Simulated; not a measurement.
# How fast does H move in AlGa₃N₄?

Computed with DFT PBE, scalar-relativistic, plane waves, PAW. Settings: 420 eV cutoff, 2×2×2 k-mesh, shifted by half a step, Gaussian smearing of 0.02 eV, no spin polarisation.

Host crystal, relaxed:

```
Al Ga N
1.0
     5.19359    0.00000   -0.00013
     0.00000    3.19542    0.00000
    -0.00389    0.00000    5.53216
Al Ga N
1 3 4
Direct
  0.00052 0.50000 0.66731
  0.49913 0.50000 0.33519
  0.49919 0.00000 0.83130
  0.99981 0.00000 0.16623
  0.11931 0.50000 0.34120
  0.11699 0.00000 0.82531
  0.62019 0.00000 0.16616
  0.63246 0.50000 0.66731
```

In a supercell of 16 host sites with charge +1, interstitial H hops to an equivalent place, moving 3.20 Å. Climbing-image nudged elastic band at fixed cell; the order of the saddle wasn't checked, and the small cell leaves errors of about a tenth of an eV. Zero-point motion and tunnelling, which matter for H, are left out.

| image | path (Å) | E − E(0) (eV) |
| --- | --- | --- |
| 0 | 0.00 | 0.000 |
| 1 | 0.63 | 0.060 |
| 2 | 1.27 | 0.164 |
| 3 | 1.90 | 1.059 |
| 4 | 2.54 | 0.161 |
| 5 | 3.19 | 0.058 |
| 6 | 3.83 | 0.000 |

Task: What are the barriers forward and back, and what attempt frequency does the shape suggest?

Result: Forward 1.06 eV, back 1.06 eV, the ends being level. For a sinusoidal profile E_b sin²(πx/l), with the H atom alone moving, ν = (1/l)√(E_b/2m) = 2.2×10¹³ s⁻¹, within an order of magnitude of the customary 10¹³ s⁻¹; a true prefactor needs the vibrations at the minimum and at the saddle.

Task: With ν = 10¹³ s⁻¹, give the forward jump rate along this one path, the wait 1/k for that jump, the diffusivity D ≈ l²k and the distance √(Dt) covered in an hour at 300, 600 and 1000 K, taking the host as solid throughout.

Result: k = ν exp(−E_b/k_BT):
```tsv
T (K)	k (1/s)	wait (s)	D (cm²/s)	√(Dt) in 1 h (nm)
300	1.7×10⁻⁵	6.1×10⁴	1.7×10⁻²⁰	0.078
600	1.3×10⁴	7.8×10⁻⁵	1.3×10⁻¹¹	2173
1000	4.6×10⁷	2.2×10⁻⁸	4.7×10⁻⁸	1.3×10⁵
```

D = l²k holds for six equivalent jumps in three dimensions (z l²k/6) and is a scale otherwise. Long-range transport needs a connected net of such jumps, and traps slow it. D is that of an interstitial already there. An error of 0.1 eV in the barrier changes k by a factor of 48 at 300 K and 3.2 at 1000 K.

Cost: 1 run of about 12 core-minutes, on AMD EPYC (Zen 3) (shared hosts).